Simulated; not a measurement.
**One run on GdCd (Pm-3m): anisotropy by the force theorem**

Method: DFT, PBE, all-electron PAW with datasets made for the crystal, scalar-relativistic.

Command: `dft run input.yaml --threads 2 --pin off --max-ram 4096MiB --backend cpu --events-out ev --progress --plain --runs-dir out`

```yaml
crystal:
  lattice:
    - [3.75958674, 0.0, 0.0]
    - [0.0, 3.75958674, 0.0]
    - [0.0, 0.0, 3.75958674]
  atoms:
    - { symbol: Gd, position: [0.5, 0.5, 0.5], spin: -7.1 }
    - { symbol: Cd, position: [0.0, 0.0, 0.0] }
magnetization:
  spin_polarized: true
kpoints:
  mp_grid: { grid: [7, 7, 7] }
scf:
  occupations: { method: fermi_dirac, width: 0.1 }
hamiltonian:
  xc: pbe
  pseudopotentials: { kind: all_electron, datasets: crystal }
output:
  eigenvalues: false
  eigenstates:
    nscf_kmesh: { grid: [10, 10, 10] }
    top_band: c40
    magnetocrystalline_anisotropy:
      directions:
        - [0.0, 0.0, 1.0]
        - [0.57735027, 0.57735027, 0.57735027]
        - [0.70710678, 0.70710678, 0.0]
```

The program prints:

```
settings of this run that can trade accuracy for cost: output.eigenvalues: false. Do not mix this run's numbers with those of runs without the same settings; the input reference describes each key
hamiltonian.pseudopotentials.datasets: crystal makes datasets for this crystal and solves the spheres of its atoms anew in each pass: cutoff 310.0 eV, the density's 1240.0 eV; for an error of 0.50 meV an atom under PBE, 1.0 meV for the cell; an energy difference from a run of another recipe may be off by several times the error for the cell, under r2SCAN by more, where some 0.1 meV an atom stays a …
Engine: dft
Pseudopotentials: kind: all_electron
Pseudopotential: Gd, paw, valence charge 18, recommended cutoff 310 eV (normal), crystal/all_electron/pbe/scalar/gaussian/Gd, Koelling and Harmon's equation, gaussian nucleus
Pseudopotential: Cd, paw, valence charge 20, recommended cutoff 310 eV (normal), crystal/all_electron/pbe/scalar/gaussian/Cd, Koelling and Harmon's equation, gaussian nucleus
Functional definition: PBE
  parameter kappa = 0.804
  parameter beta = 0.06672455060314922
  exchange = pbe_x(kappa = kappa, mu = beta*pi^2/3)
  correlation = pbe_c(beta = beta)
a search for the magnetic state begins, with frozen cores and fixed partial waves. It gives no result and prints no iterations
the search for the magnetic state of this step took 11 SCF iterations with frozen cores. It stayed in its first state, in which the spheres begin
Crystal: 2 atoms, lattice volume = 53.140 Å³
Basis set: ecut = 310 eV, 691 PW (Γ), exchange–correlation on 48×48×48 points (8 copies of the dense FFT grid, shifted against one another)
Bands: 28, of which v1, the nominal top of the filled ones, is band 19 counted from 1 (18 counted from 0)
Symmetry: 48 space group operations
Space group: Pm-3m (ITA 221), of the structure as read, at distance tolerance 3.8e-5 Å
Magnetic group: BNS 221.92 (UNI 1594), of the structure as read, at distance tolerance 3.8e-5 Å
k-points: 20 of 343
Non-local potential: Gd, projectors of the file, l = 0: 2, l = 1: 2, l = 2: 1, l = 3: 2
Non-local potential: Cd, projectors of the file, l = 0: 3, l = 1: 2, l = 2: 2
PAW form: soft (Blöchl's): semilocal exchange-correlation on the pseudo side does not see the compensation charge
PAW one-centre angular grid: Gd, 590 points (default); XC on its mesh's 1837 points in the sphere
PAW one-centre angular grid: Cd, 590 points (default); XC on its mesh's 1869 points in the sphere
Initial density: read from a saved state, or passed on in memory by an earlier SCF of this step, an earlier step, the calling program or the single point that the run made first
Starting moments: Σ|m| = 7.1 μB on 1 of 2 sites; this step starts from the density that it was given
Initial wavefunctions: pseudopotential atomic-orbital guess
Functional: x = pbe(κ = 0.804, μ = 0.2195149727645171), c = pbe(β = 0.06672455060314922)
iter 1 solved again at ethr=8.53e-5 eV; its pass at ethr=1.00e-1 eV (dr2=3.24e-2 eV) is discarded
SCF iter   1: F=—  HF=-458929.459093 eV  |F-HF|=—  |Δ(HF+E_count)|=         —  Δρ=6.87e-3 (↑6.87e-3 ↓3.55e-3)  dr2=2.48e-2  dr2_m=7.77e-3  M=-7.358 μB ∫|m|=7.366 μB  β_m=0.30  ethr=8.53e-5  ⟨swp⟩=4.2  Hψ=6305  notcnv=0
[...]
SCF iter   7: F=—  HF=-458929.464164 eV  |F-HF|=—  |Δ(HF+E_count)|=   5.60e-6  Δρ=1.08e-4 (↑1.08e-4 ↓3.50e-5)  dr2=6.29e-6  dr2_m=1.70e-6  M=-7.428 μB ∫|m|=7.434 μB  β_m=0.76  ethr=6.10e-8  ⟨swp⟩=2.6  Hψ=2090  notcnv=0
[...]
Per-site moments (μB) at R_I (Å): [(-7.120905824697482, 1.3430577701355877), (-0.0233423861852644, 1.3430577701355877)]
Free energy (F): -458929.464163 eV
Harris-Foulkes:  -458929.464163 eV  (|F-HF|=1.16e-9)
Internal energy: -458929.385066 eV  (E = F + TS)
E sigma→0 (E₀):  -458929.424614 eV
Entropy (-TS):   -0.079097 eV (-39.548 meV/atom)
Past the cutoff: waves up to 1.5 times it would add -0.000339 eV an atom, which no energy here includes
By the cutoff:   a pressure is off by up to 0.016 GPa (6 times that energy over an atom's volume, and 0.004 GPa: a bound that held against runs at twice the plane waves)
Past the cutoffs: a stress includes -0.0000 GPa for waves and charges beyond them
In the spheres:  the bands' charges fall short by 1.9e-6 e at most (sound up to 1e-3)
Fermi energy:    15.215383 eV
--- Per-component energies (eV) ---
  E_band       = -353.156154
  E_kinetic    = 398.987872
  E_local      = -4243.179273  (includes V_loc(G=0)·N_el)
  E_nonlocal   = -71.794309
  E_hartree    = 2091.835501
  E_xc         = -168.346346
  E_vxc        = -218.636957  (∫ρ·V_xc dr)
  E_paw        = -463503.739021  (= ΣΔE_a)
  E_vpaw       = -12008.714028  (= ΣTr[D̂ρ^β])
  E_ewald      = -5039.658665
  E_smearing   = -0.079097  (= −TS)
  E_closure    = 11606.509176  (closes the sum)
  Σ components = -458929.464163   (vs F -458929.464163, Δ=0.00e0)
  The terms above E_closure are by the made datasets' own strengths, without shells solved beside the bands.
--- Band table (eV; the first three rows and the last of 40) ---
  k-point 0 ↑: bands = ["-87.3812", "-48.4175", "-48.4175", "-48.4175", "-26.8770", "-4.9984", "-4.9984", "-4.9984", "6.5378", "6.5378", "6.7897", "6.7897", "6.7897", "8.7717", "15.7454", "15.7454", "15.7454", "15.7553", "15.7553", "15.7553", "15.8457", "15.9861", "15.9861", "20.1485", "20.1485"]
  k-point 1 ↑: bands = ["-87.3812", "-48.4177", "-48.4175", "-48.4175", "-26.8739", "-5.0653", "-4.9936", "-4.9936", "6.5483", "6.5925", "6.7818", "6.7818", "6.7937", "9.0688", "15.6713", "15.7308", "15.7547", "15.7547", "15.7699", "15.7699", "15.8461", "15.8660", "16.0341", "18.8111", "18.8111"]
  k-point 2 ↑: bands = ["-87.3812", "-48.4183", "-48.4174", "-48.4174", "-26.8671", "-5.2115", "-4.9828", "-4.9828", "6.5721", "6.7150", "6.7644", "6.7644", "6.8026", "9.9119", "14.6224", "15.7095", "15.7709", "15.7740", "15.7740", "15.8181", "15.8181", "15.8469", "16.1358", "17.7186", "17.7186"]
  k-point 19 ↓: bands = ["-87.3928", "-48.4287", "-48.4287", "-48.4287", "-29.9772", "-7.5447", "-7.5443", "-7.5443", "6.6315", "6.6555", "6.6555", "6.9776", "6.9776", "10.5469", "10.5957", "10.5967", "10.5967", "10.6539", "10.6539", "10.6578", "12.8122", "13.5202", "13.5202", "16.2089", "18.9851"]
settings of this run that can trade accuracy for cost: output.eigenvalues: false. Do not mix this run's numbers with those of runs without the same settings; the input reference describes each key
```

magnetocrystalline_anisotropy.tsv:

```
# direction_x	direction_y	direction_z	energy_mev	energy_tetrahedra_mev	beyond_first_order_mev	atom_0_mev	atom_1_mev	spread_mev	spread_tetrahedra_mev	orbital_0_along_direction_mub	orbital_1_along_direction_mub
# format = dft-magnetocrystalline-anisotropy/3
# nscf_kmesh_grid = 10 10 10
# nscf_kmesh_shift = 0 0 0
# n_bands = 59
# occupation_method = fermi_dirac
# smearing_width_ev = 0.1
# xc_rung = gga
# a1_ang = 3.7596 0 0
# a2_ang = 0 3.7596 0
# a3_ang = 0 0 3.7596
# atom = 0 Gd 0.5 0.5 0.5
# atom = 1 Cd 0 0 0
# kernel_functional = own
# kernel_scale = 1.0273
# goldstone_residual = 0.018607
# bands_end_over_fermi_ev = 35.431
# easy_direction_run = 1
# easy_direction_tetrahedra = 2
0	0	1	0	0	0.051068	0	0	0	0	-0.25687	0.0007185
0.57735	0.57735	0.57735	-0.12454	-0.022039	0.05154	-0.21673	-0.0076508	0.32665	0.75646	-0.26107	0.00070275
0.70711	0.70711	0	-0.091607	-0.026446	0.05123	-0.15634	-0.006397	0.43642	1.2231	-0.25999	0.00070436
```

Site moments (μB): Gd1 -7.12, Cd2 -0.02. Cell moment -7.43 μB.

The spread over coarser sub-meshes exceeds the differences between directions, so this mesh may not resolve the easy direction.

The magnetic group in the log treats spin as a scalar label, without spin–orbit coupling.

Without U a semilocal functional puts the f levels too near the Fermi level, which can change moments and the order of magnetic states; site and cell moments are spin moments. With open f shells a run can end in a state that isn't the lowest. The program couldn't verify every level among the many empty bands that the force theorem sums over. The magnetic state is the one that this cell and start allow. It needn't be the compound's measured order, which may need a larger cell or be absent.

It took 58 s on 2 threads of Intel(R) Xeon(R) Platinum 8488C (Sapphire Rapids), with other jobs on the host, peak memory 0.93 GiB.
